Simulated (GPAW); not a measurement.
Runs of GPAW 26.7.0 on ZnS. Symmetry: F-43m, No. 216, cubic system. Conventional cell: a = 5.404 Å, b = 5.404 Å, c = 5.404 Å, α = 90.00°, β = 90.00°, γ = 90.00°. Zn (site symmetry -43m) is surrounded by 4 S at 2.34 Å. Around S (site symmetry -43m) lie 4 Zn at 2.34 Å. 

```csv
task,level,potentials or basis,cell,k mesh,cutoff (eV),maxiter,band path,band points,optimizer,fmax,mesh quality,gap on the mesh (eV),pressure (GPa),relaxed volume (Å³/atom)
band structure,RPBE,"the program's PAW data sets (release 1.2.1) made for this functional, pw",as given,9 × 9 × 9,600,150,"GXWKGLUWLK,UX",60,-,-,not flagged,2.27,(a),-
relaxation of cell and atoms,RPBE,"the program's PAW data sets (release 1.2.1) made for this functional, pw",relaxed,9 × 9 × 9,600,150,-,-,LBFGS,0.05 eV/Å,not flagged,2.03,0.2,20.92
relaxation of cell and atoms,PBEsol,"PAW data sets generated in the run's folder for this functional, pw",relaxed to 1 GPa,9 × 9 × 9,600,150,-,-,BFGS,0.01 eV/Å,not flagged,(b),1.0,-
relaxation of cell and atoms,LDA,"the program's PAW data sets (release 1.2.1) made for this functional, pw",relaxed,9 × 9 × 9,600,150,-,-,BFGS,0.05 eV/Å,not flagged,2.17,0.4,18.40
```

Alike in all rows: no spin polarisation; smearing fermi-dirac 0.05 eV.

Task: Estimate the missing entries.

Result: (a) 4.5; (b) 2.14.

Caveats: the real-space grid changes only in steps as the cell moves (some runs).

Runs at the PBE level aren't shown here.

Wall times with 2 atoms in the input: RPBE band structure, 50 s; LDA cell relaxation, 55 s; RPBE cell relaxation, 61 s; PBEsol cell relaxation, 76 s. They ran on one thread of Arm Neoverse V1. This isn't a like-for-like benchmark. The hosts were shared, so the times are rough.
